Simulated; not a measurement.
# AgI: response to strain, part 2 of 2

Aim: deform AgI (zz strain of -2 %) and compute stress, forces and field gradients with LAPW, PAW and all-electron datasets made for the crystal.

DFT LDA; a database cell (COD). «Crystal datasets» are all-electron PAW datasets made for this crystal.

## (5) All-electron PAW on datasets made for the crystal

Input file input.yaml:

```yaml
crystal:
  lattice:
    - [4.5800015808, 0.0, 0.0]
    - [-2.2900007904, 3.9663977183, 0.0]
    - [0.0, 0.0, 7.3598]
  atoms:
    - { symbol: Ag, position: [0.3333333333, 0.6666666667, 0.0] }
    - { symbol: Ag, position: [0.6666666667, 0.3333333333, 0.5] }
    - { symbol: I, position: [0.3333333333, 0.6666666667, 0.375] }
    - { symbol: I, position: [0.6666666667, 0.3333333333, 0.875] }
kpoints:
  mp_grid: { grid: [8, 8, 4] }
scf:
  occupations: { method: fermi_dirac, width: 0.01 }
hamiltonian:
  xc: lda
  pseudopotentials: { kind: all_electron, datasets: crystal }
output:
  forces: true
  stress: true
  eigenvalues: true
  efg: { contact_densities: true }
```

On the command line:

```sh
$ dft run input.yaml --threads 1 --pin off --max-ram 6144MiB --backend cpu --events-out ev --progress --plain --runs-dir out
```

The program printed:

```text
hamiltonian.pseudopotentials.datasets: crystal makes datasets for this crystal and solves the spheres of its atoms anew in each pass: cutoff 240.0 eV, the density's 960.0 eV; for an error of 0.50 meV an atom under PBE, 2.0 meV for the cell; an energy difference from a run of another recipe may be off by several times the error for the cell, under r2SCAN by more, where some 0.1 meV an atom stays at smaller errors; Ag in spheres of 1.376 Å, 11 of its electrons in bands, 8 on its site; I in spheres of 1.376 Å, 7 of its electrons in bands, 10 on its site; only band paths and densities of states list, in semicore columns, the levels of the semicore shells that are solved separately: 4s of Ag, 4p of Ag, 4d of I
Ag, I: output.efg is read without spin–orbit coupling, which moves field gradients at and beside such atoms by some per cent and up to a factor of two; PAW files take it under magnetization.noncollinear and magnetization.spin_orbit
Engine: dft
Pseudopotentials: kind: all_electron
Pseudopotential: Ag, paw, valence charge 19, recommended cutoff 240 eV (normal), Koelling and Harmon's equation, gaussian nucleus
Pseudopotential: I, paw, valence charge 17, recommended cutoff 240 eV (normal), Koelling and Harmon's equation, gaussian nucleus
Functional definition: SPW92
  exchange = slater_x
  correlation = pw_c
Crystal: 4 atoms, lattice volume = 133.699 Å³
Basis set: ecut = 240 eV, 1105 PW (Γ)
Bands: 22, of which v1, the nominal top of the filled ones, is band 18 counted from 1 (17 counted from 0)
Symmetry: 12 space group operations
Space group: P63mc (ITA 186), of the structure as read, at distance tolerance 5.1e-5 Å
k-points: 30 of 256 (time reversal used)
Non-local potential: Ag, projectors of the file, l = 0: 1, l = 1: 1, l = 2: 2
Non-local potential: I, projectors of the file, l = 0: 1, l = 1: 1
PAW form: soft (Blöchl's): semilocal exchange-correlation on the pseudo side does not see the compensation charge
PAW one-centre angular grid: Ag, 590 points (default); XC on its mesh's 1875 points in the sphere
PAW one-centre angular grid: I, 110 points (default); XC on its mesh's 1859 points in the sphere
Initial density: superposition of atomic densities (neutral atoms: chi_scale 0, normalization atom)
Initial wavefunctions: pseudopotential atomic-orbital guess
Functional: x = slater, c = lda
iter 1 solved again at ethr=3.83e-3 eV; its pass at ethr=1.00e-1 eV (dr2=1.38e0 eV) is discarded
SCF iter   1: F=—  HF=-676019.017311 eV  |F-HF|=—  |Δ(HF+E_count)|=         —  Δρ=2.62e-2  dr2=1.15e0  ethr=3.83e-3  ⟨swp⟩=5.2  Hψ=3664  notcnv=0
preconditioner: auto → Resta (q_TF=auto, 2.192 Å⁻¹)  ε∞=6.9  [insulator: Δε(μ)=0.883 eV  Ē_g=7.958 eV  σ=0.010 eV  W_gap=1.00  n_scr=22 (ndim 8)  ℏωp=19.3 eV  f_vac=0.042  D(μ)=0.00/eV (n_scr^D=0)  ε∞_Penn≈6.9]
iter 2 solved again at ethr=3.07e-4 eV; its pass at ethr=3.20e-3 eV (dr2=1.10e-1 eV) is discarded
SCF iter   2: F=—  HF=-676018.733854 eV  |F-HF|=—  |Δ(HF+E_count)|=   2.83e-1  Δρ=8.22e-3  dr2=1.07e-1  ethr=3.07e-4  ⟨swp⟩=2.8  Hψ=2999  notcnv=0  defer=8
SCF iter   3: F=—  HF=-676018.660187 eV  |F-HF|=—  |Δ(HF+E_count)|=   7.37e-2  Δρ=3.32e-3  dr2=1.92e-2  ethr=2.99e-4  ⟨swp⟩=2.2  Hψ=1326  notcnv=0  defer=1
SCF iter   4: F=—  HF=-676018.659198 eV  |F-HF|=—  |Δ(HF+E_count)|=   9.89e-4  Δρ=1.98e-3  dr2=4.45e-3  ethr=5.34e-5  ⟨swp⟩=4.0  Hψ=1961  notcnv=0  defer=11
SCF iter   5: F=—  HF=-676018.660179 eV  |F-HF|=—  |Δ(HF+E_count)|=   9.81e-4  Δρ=9.69e-4  dr2=1.23e-3  ethr=1.24e-5  ⟨swp⟩=2.4  Hψ=1332  notcnv=0  defer=1
SCF iter   6: F=—  HF=-676018.660009 eV  |F-HF|=—  |Δ(HF+E_count)|=   1.70e-4  Δρ=2.28e-4  dr2=6.70e-5  ethr=3.42e-6  ⟨swp⟩=3.0  Hψ=1737  notcnv=0
SCF iter   7: F=—  HF=-676018.660059 eV  |F-HF|=—  |Δ(HF+E_count)|=   5.06e-5  Δρ=1.04e-4  dr2=1.60e-5  ethr=1.86e-7  ⟨swp⟩=3.0  Hψ=1334  notcnv=0
SCF iter   8: F=—  HF=-676018.660062 eV  |F-HF|=—  |Δ(HF+E_count)|=   2.66e-6  Δρ=2.13e-5  dr2=7.15e-7  ethr=4.45e-8  ⟨swp⟩=3.0  Hψ=1451  notcnv=0
SCF iter   9: F=—  HF=-676018.660063 eV  |F-HF|=—  |Δ(HF+E_count)|=   7.29e-7  Δρ=8.03e-6  dr2=1.43e-7  ethr=1.99e-9  ⟨swp⟩=3.0  Hψ=1412  notcnv=0
SCF iter  10: F=-676018.660063 eV  HF=-676018.660063 eV  |F-HF|=2.68e-9  |Δ(HF+E_count)|=   2.08e-8  Δρ=1.67e-6  dr2=5.73e-9  ethr=3.97e-10  ⟨swp⟩=2.9  Hψ=1311  notcnv=0
SCF 1 converged in 10 iterations: F = -676018.660063 eV  dr2 = 5.73e-9
  Residual-converged pass: ⟨swp⟩=3.6  Hψ=1695  notcnv=0  max |occ|·‖R‖ = 6.6e-6 eV (tolerance 6.7e-6 eV)  dr2=5.43e-9  dr2_onsite=3.46e-9  max |Δocc| = 0.0e0
SCF converged after 10 iterations
Free energy (F): -676018.660063 eV
Harris-Foulkes:  -676018.660063 eV  (|F-HF|=2.68e-9)
Internal energy: -676018.660063 eV  (E = F + TS)
E sigma→0 (E₀):  -676018.660063 eV
Past the cutoff: the bands carry plane waves up to 1.75 times it, of which those up to 1.5 times it add -0.000355 eV an atom, each by itself; the spheres take 0.000536 eV an atom off the energy for waves past 1.75 times it
By the cutoff:   a pressure is off by up to 0.007 GPa (1.2 times the spheres' own share and the shells' term, over an atom's volume, and 0.004 GPa: a bound that held against runs at twice the plane waves)
Past the cutoffs: a stress includes 0.0009 GPa for waves and charges beyond them, in addition to the slope of what the spheres take
In the spheres:  the bands' charges fall short by 1.0e-6 e at most (sound up to 1e-3), those of shells solved beside the bands by 1.8e-7 e (sound up to 5e-4)
Fermi energy:    8.726012 eV
--- Per-component energies (eV) ---
  The terms above E_closure are by the made datasets' own strengths, without shells solved beside the bands.
--- Forces (eV/Å), atoms counted from 1 ---
  atom   1  Ag     0.00000000     0.00000000    -0.08334284
  atom   2  Ag    -0.00000000    -0.00000000    -0.08334284
  atom   3  I      0.00000000    -0.00000000     0.08335615
  atom   4  I      0.00000000     0.00000000     0.08335615
  max |Σ_I F_I| component: 2.66e-5 eV/Å
--- Stress (GPa, compression-positive) ---
       -1.917230       0.000000       0.000000
        0.000000      -1.917230      -0.000000
        0.000000       0.000000      -0.953293
  P = ⅓ Tr σ = -1.5959 GPa (-15.959 kbar)
  It holds what live shells' own plane waves past their cutoff add
--- PAW observables at the nuclei: V_zz in 10²¹ V/m², potentials from the cell's mean, atoms counted from 1 ---
  atom   1  Ag V_zz =    -0.668412   η = 0.0000   by run symmetry: allowed
            electrostatic potential = -7469.798370 V   contact ρ = 944497.413498 e/Å³
  atom   2  Ag V_zz =    -0.668412   η = 0.0000   by run symmetry: allowed
            electrostatic potential = -7469.798370 V   contact ρ = 944497.413498 e/Å³
  atom   3  I  V_zz =    -0.062770   η = 0.0000   by run symmetry: allowed
            electrostatic potential = -8883.241574 V   contact ρ = 1597423.341620 e/Å³
  atom   4  I  V_zz =    -0.062770   η = 0.0000   by run symmetry: allowed
            electrostatic potential = -8883.241574 V   contact ρ = 1597423.341620 e/Å³
--- Band table (eV; the first three rows and the last of 30) ---
  k-point 0: bands = ["-4.8666", "-4.5357", "3.7903", "3.8071", "3.8179", "3.8179", "3.9696", "3.9696", "4.9148", "4.9148", "5.0206", "5.0206", "5.1226", "7.3744", "7.3744", "8.1365", "8.1701", "8.1701", "9.2748", "10.5283"]
  k-point 1: bands = ["-4.8201", "-4.5863", "3.7165", "3.7413", "3.8340", "3.8340", "3.9403", "3.9403", "4.9354", "4.9354", "5.0113", "5.0113", "5.5307", "7.4185", "7.4840", "7.4840", "8.0458", "8.0458", "10.0049", "10.5941"]
  k-point 2: bands = ["-4.7052", "-4.7052", "3.6729", "3.6729", "3.8807", "3.8807", "3.8807", "3.8807", "4.9789", "4.9789", "4.9789", "4.9789", "6.4110", "6.4110", "7.7577", "7.7577", "7.7577", "7.7577", "10.6175", "10.6175"]
  k-point 29: bands = ["-4.4802", "-4.4802", "3.6922", "3.6922", "3.9994", "3.9994", "4.2088", "4.2088", "4.9320", "4.9320", "5.1625", "5.1625", "5.2922", "5.2922", "6.2000", "6.2000", "7.0215", "7.0215", "11.9432", "11.9432"]
```

Wall time 22 s (1 thread of Arm Neoverse V1, shared host); peak memory 0.65 GiB.

Result: pressure -1.60 GPa; gap on the k mesh 1.10 eV; largest force 0.083 eV/Å; Vzz Ag1 -0.67 (η = 0.00), I3 -0.06 (η = 0.00) (10²¹ V/m²).

## (6) Stress and forces compared

Stress (GPa, compression positive):

```
          method     xx     yy     zz    yz    xz    xy
            LAPW  -1.92  -1.92  -0.95  0.00  0.00  0.00
             PAW  -1.92  -1.92  -0.96  0.00  0.00  0.00
crystal datasets  -1.92  -1.92  -0.95  0.00  0.00  0.00
```

Forces (eV/Å):

```
atom  LAPW x  LAPW y  LAPW z  PAW x  PAW y   PAW z  crystal datasets x  crystal datasets y  crystal datasets z
 Ag1   0.000   0.000  -0.083  0.000  0.000  -0.083               0.000               0.000              -0.083
 Ag2   0.000   0.000  -0.083  0.000  0.000  -0.083               0.000               0.000              -0.083
  I3   0.000   0.000   0.083  0.000  0.000   0.083               0.000               0.000               0.083
  I4   0.000   0.000   0.083  0.000  0.000   0.083               0.000               0.000               0.083
```

| method | pressure (GPa) | gap on the k mesh (eV) | largest force (eV/Å) | Vzz Ag1 (10²¹ V/m²) | Vzz I3 (10²¹ V/m²) | SCF cycles, all passes |
| --- | --- | --- | --- | --- | --- | --- |
| LAPW | -1.59 | 1.10 | 0.083 | – | – | 9 |
| PAW | -1.60 | 1.11 | 0.083 | -0.66 | -0.05 | 7 |
| crystal datasets | -1.60 | 1.10 | 0.083 | -0.67 | -0.06 | 10 |

## (7) Summary of results

This closing draws on all 2 parts.

```
                                 quantity                                              value
                                 pressure  LAPW -1.59, PAW -1.60, crystal datasets -1.60 GPa
largest shear or deviatoric stress (LAPW)                                           0.64 GPa
```

What this shows: The largest part of the stress beyond the pressure is 0.64 GPa in size, in the zz component; the atoms are carried along and not relaxed. No run of the undeformed cell stands beside it, so the pressure holds what the given cell had before the change. PAW: stress within 0.01 GPa of LAPW, forces within 1 meV/Å. Crystal datasets: stress within 0.01 GPa of LAPW, forces within 1 meV/Å. Spin-orbit coupling is left out, though the cell holds I; in elements this heavy it can shift bands and gaps by tenths of an eV.

The gaps are Kohn-Sham values of a semilocal functional, not quasiparticle or optical gaps. Such gaps usually fall short of the measured ones; spin-orbit coupling, left out here, narrows gaps with I, so the two errors partly cancel.
